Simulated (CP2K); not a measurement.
# NiHg (P4/mmm) in CP2K: reference runs

Aim: a first look at NiHg with PBE, on the cell as given and on a disturbed one.

Everything below comes from runs of CP2K 2026.2. Logs are shortened: lines on timing, memory, paths and dates and some standing lists are left out, and cuts for length are marked.

## (1) The crystal as given

It takes space group P4/mmm (No. 123, tetragonal). The conventional cell has a = 2.984 Å, b = 2.984 Å, c = 3.140 Å, α = 90.00°, β = 90.00°, γ = 90.00°. Hg (site symmetry 4/mmm) has 8 Ni at 2.63 Å and 4 Hg at 2.98 Å as nearest neighbours. Ni (site symmetry 4/mmm) is surrounded by 8 Hg at 2.63 Å and 4 Ni at 2.98 Å.

## (2) Single point, PBE, collinear spin, ferromagnetic start

nihg_scf.inp

```
&GLOBAL
  PROJECT nihg_scf
  RUN_TYPE ENERGY_FORCE
  PRINT_LEVEL LOW
&END GLOBAL
&FORCE_EVAL
  METHOD QS
  STRESS_TENSOR ANALYTICAL
  &DFT
    BASIS_SET_FILE_NAME BASIS_MOLOPT_UZH
    POTENTIAL_FILE_NAME POTENTIAL_UZH
    UKS T
    MULTIPLICITY 3
    &MGRID
      CUTOFF 650
      REL_CUTOFF 60
      NGRIDS 4
    &END MGRID
    &QS
      METHOD GPW
      EPS_DEFAULT 1.0E-10
    &END QS
    &KPOINTS
      SCHEME MONKHORST-PACK 9 9 9
      GAMMA_CENTERED T
      SYMMETRY T
      SYMMETRY_BACKEND SPGLIB
    &END KPOINTS
    &SCF
      SCF_GUESS ATOMIC
      EPS_SCF 1.0E-6
      MAX_SCF 150
      ADDED_MOS 13 15
      CHOLESKY OFF
      EPS_EIGVAL 1.0E-7
      &DIAGONALIZATION ON
        ALGORITHM STANDARD
      &END DIAGONALIZATION
      &MIXING ON
        METHOD BROYDEN_MIXING
        ALPHA 0.2
        BETA 1.5
        NBUFFER 10
      &END MIXING
      &SMEAR ON
        METHOD FERMI_DIRAC
        ELECTRONIC_TEMPERATURE [K] 580.226
      &END SMEAR
    &END SCF
    &XC
      &XC_FUNCTIONAL
        &GGA_X_PBE
        &END GGA_X_PBE
        &GGA_C_PBE
        &END GGA_C_PBE
      &END XC_FUNCTIONAL
    &END XC
    &PRINT
      &KPOINTS ON
      &END KPOINTS
      &MULLIKEN ON
      &END MULLIKEN
      &MO ON
        ENERGIES T
        OCCUPATION_NUMBERS T
        &EACH
          QS_SCF 0
        &END EACH
        ADD_LAST NUMERIC
      &END MO
      &LOWDIN ON
      &END LOWDIN
      &HIRSHFELD ON
        SHAPE_FUNCTION DENSITY
      &END HIRSHFELD
      &E_DENSITY_CUBE ON
        STRIDE 2
      &END E_DENSITY_CUBE
      &V_HARTREE_CUBE ON
        STRIDE 2
      &END V_HARTREE_CUBE
      &ELF_CUBE ON
        STRIDE 2
      &END ELF_CUBE
    &END PRINT
  &END DFT
  &SUBSYS
    &CELL
      ABC 2.9839906166 2.9839906166 3.1400000000
      ALPHA_BETA_GAMMA 90.0000000000 90.0000000000 90.0000000000
      PERIODIC XYZ
    &END CELL
    &COORD
      Hg  0.0000000000 0.0000000000 0.0000000000
      Ni  1.4919953083 1.4919953083 1.5700000000
    &END COORD
    &KIND Hg
      BASIS_SET TZVP-MOLOPT-PBE-GTH-q12
      POTENTIAL GTH-PBE-q12
    &END KIND
    &KIND Ni
      BASIS_SET TZVP-MOLOPT-PBE-GTH-q18
      POTENTIAL GTH-PBE-q18
      MAGNETIZATION 1.0
    &END KIND
    &PRINT
      &ATOMIC_COORDINATES ON
      &END ATOMIC_COORDINATES
      &CELL ON
      &END CELL
      &SYMMETRY ON
      &END SYMMETRY
    &END PRINT
  &END SUBSYS
  &PRINT
    &FORCES ON
    &END FORCES
    &STRESS_TENSOR ON
    &END STRESS_TENSOR
  &END PRINT
&END FORCE_EVAL
```

Potentials or basis: POTENTIAL_UZH Hg GTH-PBE-q12, Ni GTH-PBE-q18; TZVP-MOLOPT-PBE-GTH basis.

On the command line:

```
OMP_NUM_THREADS=1 cp2k.psmp -i nihg_scf.inp -o nihg_scf.out
```

nihg_scf.out:

```text

 CP2K| version string:                                       CP2K version 2026.2
 CP2K| Input file name                                              nihg_scf.inp

 GLOBAL| Force Environment number                                              1
 GLOBAL| Basis set file name                                    BASIS_MOLOPT_UZH
 GLOBAL| Potential file name                                       POTENTIAL_UZH
 GLOBAL| MM Potential file name                                     MM_POTENTIAL
 GLOBAL| Coordinate file name                                      __STD_INPUT__
 GLOBAL| Method name                                                        CP2K
 GLOBAL| Project name                                                   nihg_scf
 GLOBAL| Run type                                                   ENERGY_FORCE
 GLOBAL| FFT library                                                       FFTW3
[... 5 lines left out ...]
 GLOBAL| Global print level                                                  LOW
 GLOBAL| Total number of message passing processes                             1
 GLOBAL| Number of threads for this process                                    1
 GLOBAL| CPU model name                                                  UNKNOWN

 CELL| Volume [angstrom^3]:                                            27.959188
 CELL| Vector a [angstrom]:       2.984     0.000     0.000   |a| =     2.983991
 CELL| Vector b [angstrom]:       0.000     2.984     0.000   |b| =     2.983991
 CELL| Vector c [angstrom]:       0.000     0.000     3.140   |c| =     3.140000
 CELL| Angle (b,c), alpha [degree]:                                    90.000000
 CELL| Angle (a,c), beta  [degree]:                                    90.000000
 CELL| Angle (a,b), gamma [degree]:                                    90.000000
 CELL| Numerically orthorhombic:                                             YES
 CELL| Periodicity                                                           XYZ

 CELL_REF| Volume [angstrom^3]:                                        27.959188
 CELL_REF| Vector a [angstrom     2.984     0.000     0.000   |a| =     2.983991
 CELL_REF| Vector b [angstrom     0.000     2.984     0.000   |b| =     2.983991
 CELL_REF| Vector c [angstrom     0.000     0.000     3.140   |c| =     3.140000
 CELL_REF| Angle (b,c), alpha [degree]:                                90.000000
 CELL_REF| Angle (a,c), beta  [degree]:                                90.000000
 CELL_REF| Angle (a,b), gamma [degree]:                                90.000000
 CELL_REF| Numerically orthorhombic:                                         YES
 CELL_REF| Periodicity                                                       XYZ

[... 11 lines left out ...]
                             - Atoms:                                          2
                             - Shell sets:                                     2
                             - Shells:                                        21
                             - Primitive Cartesian functions:                 12
                             - Cartesian basis functions:                     81
                             - Spherical basis functions:                     69

  Maximum angular momentum of- Orbital basis functions:                        3
                             - Local part of the GTH pseudopotential:          2
                             - Non-local part of the GTH pseudopotential:      4

 MODULE QUICKSTEP: ATOMIC COORDINATES IN ANGSTROM

   Atom Kind Element         X             Y             Z       Z(eff)     Mass
      1    1 Hg   80      0.000000      0.000000      0.000000  12.0000 200.5900
      2    2 Ni   28      1.491995      1.491995      1.570000  18.0000  58.6934

 Crystal Symmetry Information
       International Symbol:                                              P4/mmm
       Point Group Symbol:                                                 4/mmm
       Schoenflies Symbol:                                                 D4h^1
       Number of Symmetry Operations:                                         16

 SCF PARAMETERS         Density guess:                                    ATOMIC
                        --------------------------------------------------------
                        max_scf:                                             150
                        max_scf_history:                                       0
                        max_diis:                                              4
[... 5 lines left out ...]
                        --------------------------------------------------------
                        level_shift [a.u.]:                             0.000000
                        added MOs                                        13   15
                        --------------------------------------------------------
                        Mixing method:                            BROYDEN_MIXING
[... 11 lines left out ...]
 *******************************************************************************
 BRILLOUIN| K-point scheme                                        Monkhorst-Pack
 BRILLOUIN| K-Point grid                                             9    9    9
 BRILLOUIN| Gamma-centered k-point mesh                                     ON
 BRILLOUIN| K-point symmetry accuracy                               0.100000E-05
 BRILLOUIN| K-Point point group symmetrization                                ON
 BRILLOUIN| Symmetry backend                                             SPGLIB
[... 60 lines left out ...]

 Number of orbital functions:                                                 69
 Number of independent orbital functions:                                     69

 SCF WAVEFUNCTION OPTIMIZATION

  Step     Update method      Time    Convergence         Total energy    Change
  ------------------------------------------------------------------------------
     1 NoMix/Diag. 0.20E+00   16.5     0.84505265      -211.2723411295 -2.11E+02
     2 Broy./Diag. 0.20E+00   14.5     0.14320265      -206.7853497855  4.49E+00
     3 Broy./Diag. 0.20E+00   14.4     0.07343444      -210.2839856745 -3.50E+00
     4 Broy./Diag. 0.20E+00   14.8     0.09819217      -211.4255408891 -1.14E+00
     5 Broy./Diag. 0.20E+00   15.3     0.02912025      -210.2168057693  1.21E+00
     6 Broy./Diag. 0.20E+00   15.1     0.01832416      -210.8254211407 -6.09E-01
     7 Broy./Diag. 0.20E+00   14.6     0.00635902      -210.6344152316  1.91E-01
     8 Broy./Diag. 0.20E+00   15.3     0.00195632      -210.8789082331 -2.44E-01
     9 Broy./Diag. 0.20E+00   15.7     0.01328844      -210.8616337179  1.73E-02
    10 Broy./Diag. 0.20E+00   15.7     0.00495247      -210.8374206239  2.42E-02
    11 Broy./Diag. 0.20E+00   15.5     0.02108370      -210.8200327038  1.74E-02
[... 10 lines left out ...]
    22 Broy./Diag. 0.20E+00   15.7     0.00081975      -210.8543507434 -4.85E-02
    23 Broy./Diag. 0.20E+00   15.7     0.00027876      -210.8764223799 -2.21E-02
    24 Broy./Diag. 0.20E+00   15.6     0.00016928      -210.8835652055 -7.14E-03
    25 Broy./Diag. 0.20E+00   15.8     0.00003293      -210.8822065767  1.36E-03
    26 Broy./Diag. 0.20E+00   15.5     0.00004315      -210.8818442110  3.62E-04
    27 Broy./Diag. 0.20E+00   15.4     0.00001200      -210.8822566343 -4.12E-04
    28 Broy./Diag. 0.20E+00   15.5     0.00000671      -210.8820922649  1.64E-04
    29 Broy./Diag. 0.20E+00   14.6     0.00000260      -210.8820202220  7.20E-05
    30 Broy./Diag. 0.20E+00   14.1     0.00000526      -210.8820224583 -2.24E-06
    31 Broy./Diag. 0.20E+00   14.1     0.00000090      -210.8820420434 -1.96E-05

  *** SCF run converged in    31 steps ***

  Electronic density on regular grids:        -29.9999999996        0.0000000004
  Core density on regular grids:               29.9999999979       -0.0000000021
  Total charge density on r-space grids:       -0.0000000017
  Total charge density g-space grids:          -0.0000000017

  Overlap energy of the core charge distribution:               0.00000000017662
  Self energy of the core charge distribution:               -332.85214613820443
  Core Hamiltonian energy:                                     95.35086432687289
  Hartree energy:                                              49.68464460700921
  Exchange-correlation energy:                                -23.06505241074340
  Electronic entropic energy:                                  -0.00035242752781
  Fermi energy:                                                 0.46374120260404

  Total energy:                                              -210.88204204342958
  Total energy (extrapolated to T->0):                       -210.88186582966568

 MO| ALPHA EIGENVALUES AND OCCUPATION NUMBERS FOR K POINT 1
 MO|
 MO|  Index      Eigenvalue [a.u.]        Eigenvalue [eV]             Occupation
 MO|      1              -3.306888             -89.985001               1.000000
 MO|      2              -1.853071             -50.424628               1.000000
 MO|      3              -1.853069             -50.424583               1.000000
 MO|      4              -1.852862             -50.418940               1.000000
 MO|      5               0.136515               3.714775               1.000000
 MO|      6               0.142452               3.876303               1.000000
[... 476 lines left out ...]
 MO|     28               1.702782              46.335057               0.000000
 MO|     29               1.743211              47.435190               0.000000
 MO| Sum:                                                              14.000000
 MO| E(Fermi):            0.463741 a.u.         12.619040 eV

 [... the levels of further k-points ...]

  Integrated spin density:                                         -0.0000000707
  Integrated absolute spin density:                                 0.0000003202

 The sum of alpha and beta density is written in Cube    file format to the file:

 nihg_scf-ELECTRON_DENSITY-1_0.cube

 The spin density is written in Cube    file format to the file:

 nihg_scf-SPIN_DENSITY-1_0.cube

 !-----------------------------------------------------------------------------!
                     Mulliken Population Analysis

 #  Atom  Element  Kind  Atomic population (alpha,beta) Net charge  Spin moment
       1     Hg       1         6.070900     6.070900    -0.141800    -0.000000
       2     Ni       2         8.929100     8.929100     0.141800     0.000000
 # Total charge and spin       15.000000    15.000000    -0.000000    -0.000000

 !-----------------------------------------------------------------------------!

 !-----------------------------------------------------------------------------!
                           Hirshfeld Charges

  #Atom  Element  Kind  Ref Charge     Population       Spin moment  Net charge
      1       Hg     1      12.000    5.874   5.874           -0.000      0.252
      2       Ni     2      18.000    9.126   9.126           -0.000     -0.252

  Total Charge                                                           -0.000
 !-----------------------------------------------------------------------------!

 LOWDIN POPULATION ANALYSIS

 #  Atom  Element  Kind  Atomic population (alpha,beta) Net charge  Spin moment
       1     Hg       1         5.693949     5.693949     0.612102    -0.000000
       2     Ni       2         9.306051     9.306051    -0.612102    -0.000000
 # Total charge and spin       15.000000    15.000000    -0.000000    -0.000000

               ----- ELF is computed on the real space grid -----

 ELF is written in Cube    file format to the file:

 nihg_scf-ELF_S1-1_0.cube

 ELF is written in Cube    file format to the file:

 nihg_scf-ELF_S2-1_0.cube

 ENERGY| Total FORCE_EVAL ( QS ) energy [hartree]           -210.882041782070928

 FORCES| Atomic forces [hartree/bohr]
 FORCES|   Atom     x               y               z               |f|
 FORCES|      1  1.84767909E-11  1.84776670E-11  1.78298711E-11   3.16341632E-11
 FORCES|      2 -2.01829344E-12 -2.02450364E-12 -4.32685817E-10   4.32695260E-10
 FORCES| Sum     1.64584974E-11  1.64531633E-11 -4.14855946E-10
 FORCES| Total atomic force                                       4.15508176E-10

 STRESS| Analytical stress tensor [bar]
 STRESS|                        x                   y                   z
 STRESS|      x        2.10686650846E+05   3.05935963194E-05   3.73783874700E-05
 STRESS|      y        3.05935963194E-05   2.10686650846E+05   3.73515207135E-05
 STRESS|      z        3.73783874700E-05   3.73515207135E-05   1.95394482074E+05
 STRESS| 1/3 Trace                                             2.05589261256E+05
 STRESS| Determinant                                           8.67333925621E+15

 STRESS| Eigenvectors and eigenvalues of the analytical stress tensor [bar]
 STRESS|                        1                   2                   3
 STRESS| Eigenvalues   1.95394482074E+05   2.10686650816E+05   2.10686650877E+05
 STRESS|      x          -0.000000002444      0.709024803886      0.705183541693
 STRESS|      y          -0.000000002443     -0.705183541693      0.709024803886
 STRESS|      z           1.000000000000      0.000000000011      0.000000003455
```

Run time: 8.8 min. Hardware: 1 thread of Arm Neoverse V1, shared host; peak memory 0.61 GiB.

Results:

* Free energy: -5738.3922 eV
* Pressure: 20.6 GPa
* Net moment: 0.00 μB per cell
* Absolute moment: 0.00 μB per cell
* Mulliken charges: Hg -0.14; Ni +0.14 e
* Hirshfeld charges: Hg +0.25; Ni -0.25 e

Caveat: Mulliken charges move with the basis; the basis of atomic orbitals isn't converged, which shifts pressures, moduli and gaps. The run has no spin-orbit coupling, so splittings on Hg are missing.

[end of part 1 of 2]
